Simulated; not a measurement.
# Levels of theory for NiSi3P4 (I-42m)

All numbers come from a plane-wave code. Calculated for a static, non-magnetic cell.

Structure: NiSi3P4 (I-42m) from a database structure, at its r2SCAN minimum. It is tetragonal, I-42m (No. 121); conventional cell a = 5.170 Å, c = 10.368 Å, 17.32 Å³ an atom. Around Si lie 4 P at 2.28 Å; around Si lie 4 P at 2.26 Å; around Ni lie 4 P at 2.15 Å; around P lie 1 Ni at 2.15 Å and 3 Si at 2.26–2.28 Å.

```yaml
crystal:
  lattice:
    - [-2.58478, 2.58478, 5.18403]
    - [2.58478, -2.58478, 5.18403]
    - [2.58478, 2.58478, -5.18403]
  atoms:
    - { symbol: Si, position: [0.25000, 0.75000, 0.50000] }
    - { symbol: Si, position: [0.50000, 0.50000, 0.00000] }
    - { symbol: Si, position: [0.75000, 0.25000, 0.50000] }
    - { symbol: Ni, position: [0.00000, 0.00000, 0.00000] }
    - { symbol: P, position: [0.64024, 0.64024, 0.51760] }
    - { symbol: P, position: [0.12264, 0.12264, 0.48240] }
    - { symbol: P, position: [0.87736, 0.35976, 0.00000] }
    - { symbol: P, position: [0.35976, 0.87736, 0.00000] }
```

Relaxed lattice by functional, symmetry kept:
```json
{"functional": "PBE", "k mesh": "6×6×6", "a (Å)": "5.208", "c (Å)": "10.439", "volume (Å³/atom)": "17.70"}
{"functional": "r2SCAN", "k mesh": "6×6×6", "a (Å)": "5.170", "c (Å)": "10.368", "volume (Å³/atom)": "17.32"}
```

On this one geometry the levels give:
```csv
level,k mesh,gap (eV),kind,edges,least direct gap (eV)
PBE,8×8×8,0.31,indirect,Γ → Γ–M (0.70),0.52
r2SCAN,8×8×8,0.44,indirect,Γ → M,0.63
HSE06,4×4×4,0.91,indirect,Γ → Γ–M (0.50),0.99
PBE0,4×4×4,1.56,indirect,Γ → Γ–M (0.50),1.64
```
PBE: smearing of 0.02 eV; the others have fixed occupations.
Wave cutoffs: 420 eV, 500 eV (r2SCAN).

The HSE06 gap is indirect, 0.91 eV (Γ to Γ–M (0.50 of the way from Γ)), below the direct gap of 0.99 eV at Γ. With r2SCAN, at Γ the top three valence levels group as 2+1 from the top, spread over 405 meV.

r2SCAN covers 21 % of the step from PBE to HSE06, while HSE06 needs about 9 times r2SCAN's rough cost (on a coarser mesh). All these functionals give a gap of the same kind, indirect.

r2SCAN (ground state on 6×6×6): The electronic dielectric tensor ε∞ is 15.69 along x and y, 16.65 along z. Born charges, averaged over directions: Si +2.10 to +2.18, Ni -3.12, P -0.83 e.

The splittings at Γ are without spin-orbit coupling, which regroups them where it is of like size.

Timing: 7 timed runs behind this (inputs of 8 atoms) took 3.9 s to 2.7 min of wall time each (median 11 s), on 4 threads of AMD EPYC 9R45 (Zen 5). Of these: PBE band structure, 3.9 s; r2SCAN single point, 6.2 s; PBE relaxation, 6.7 s; r2SCAN relaxation, 11 s; PBE0 single point, 54 s; HSE06 single point, 56 s. Launch command: `dft run input.yaml --threads 4 --pin off --max-ram 5529MiB --backend cpu --events-out ev --progress --plain --runs-dir out`. The times give a sense of scale, and aren't a controlled comparison. The hosts were shared with other jobs. The program was a development build.
